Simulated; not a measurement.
## MgRh: pressure against volume

MgRh, Pm-3m, a = 3.083 Å. The structure is a COD entry; whether it is the stable form wasn't checked. The program: PBEsol, PAW, 420 eV, Γ-centred 14×14×14 mesh on 2 atoms, Gaussian smearing 0.10 eV; no spin polarisation. Symmetry fixes shape and atoms, so the cell is only scaled; pressure is positive in compression.

| V (Å³/atom) | P (GPa) |
| --- | --- |
| 13.768 | 9.05 |
| 14.207 | 4.15 |
| 14.647 | -0.01 |
| 15.086 | -3.53 |
| 15.526 | ? |

Task: Take V0 = 14.647 Å³/atom, count pressures from its P0 = -0.01 GPa, fit the third-order Birch–Murnaghan form to the other rows, and predict the missing pressure.

Result: With the Eulerian strain f = ½[(V0/V)^(2/3) − 1] and y = (P − P0)/[3f(1 + 2f)^(5/2)], the form is the line y = B0 + 1.5 B0 (B0′ − 4) f. Rows (f, y): 0.02106, 129.3; 0.01027, 128.3; -0.00975, 126.4. Means f = 0.007193, y = 128.00; Σ(Δf)² = 0.0004888, ΣΔfΔy = 0.04606; the slope is their ratio. y = 127.3 + 94.22 f GPa, so B0 = 127.3 GPa and B0′ = 4 + 2 × (94.22)/(3 × 127.3) = 4.49. At V = 15.526, f = -0.01905, y = 125.51 and P = -6.52 GPa. The run gave -6.52 GPa, the same to the digits shown. The form still works here, 33 % of the fitted range beyond its end.

Wall-clock times with 2 atoms in the input, where recorded: PBEsol single point (4 runs), 3.2 to 4.2 s each; PBEsol cell relaxation, 16 s. They ran on one thread of Arm Neoverse V1. This isn't a like-for-like benchmark. The hosts were shared with other jobs. The program was a development build.
